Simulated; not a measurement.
# GaAs: equation of state with r2SCAN

Crystal: GaAs.

```
CELL_PARAMETERS angstrom
3.99359 0.00000 0.00000
-1.99680 3.45855 0.00000
0.00000 0.00000 6.58611
ATOMIC_POSITIONS crystal
As 0.66667 0.33333 0.87402
As 0.33333 0.66667 0.37402
Ga 0.66667 0.33333 0.49998
Ga 0.33333 0.66667 0.99998
```

Measurements of this composition are mostly on another form, of space group No. 216.

* Program: an electronic-structure code
* Task: equation of state
* Functional: r2SCAN
* Potentials or basis: built-in PAW
* Cutoff: 500 eV
* Density cutoff: 2000 eV
* k mesh: 8 × 8 × 4
* Occupations: fermi-dirac, width 0.05 eV
* Spin: no spin polarisation

* Equilibrium volume: 22.75 Å³/atom
* Bulk modulus at fixed shape and positions: 72 GPa
* Pressure derivative of the bulk modulus: 4.6

Energy against volume, from the lowest point:
```
volume (Å³/atom)  energy (meV/atom)
          21.377              20.80
          21.832               8.91
          22.287               2.16
          22.742               0.00
          23.197               1.94
          23.652               7.56
          24.106              16.46
```

All runs of the series together: 81 s on 2 threads of Arm Neoverse V2, on a shared host.

Caveat: the cell was scaled at fixed shape and fractional positions, which overstates the stiffness of a crystal with free parameters, most of all of layers and chains; the PAW data sets were made with another functional, which shifts forces and pressure a little.
